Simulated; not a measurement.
## YAu: what a set of calculations says

Plane-wave DFT with scalar-relativistic PAW potentials. The crystal relaxes under PBE to Pm-3m with a = 3.604 Å, 23.42 Å³/atom. No spin polarisation.

Space group Pm-3m (No. 221). a = 3.604 Å, b = 3.604 Å, c = 3.604 Å, α = 90.00°, β = 90.00°, γ = 90.00°
```
atom site symmetry x y z
   Y    1b m-3m  0.5000  0.5000  0.5000
  Au    1a m-3m  0.0000  0.0000  0.0000
```

Each line comes from a run of its own, at the level named and at that level's relaxed cell.

- Compression. PBE: B0 = 87 GPa, B' = 4.4.
- Surfaces. PBEsol: (110) YAu 1.10 J/m², work function 3.37 eV.
- Under pressure. PBE: at 60 GPa the volume is 71.4 % of its rest value, relaxed within the start's symmetry (group found there: Pm-3m).

All values are for 0 K without zero-point motion.

Spin-orbit coupling is left out, which matters for the bands of heavy elements.

Time and hardware: 18 of the runs behind this took 3.1 s to 9.1 min of wall time each (median 13 s), on one thread of Arm Neoverse V2 or Intel Xeon at 2.5 GHz (Skylake/Cascade Lake), where recorded. Some shared hosts; development build.
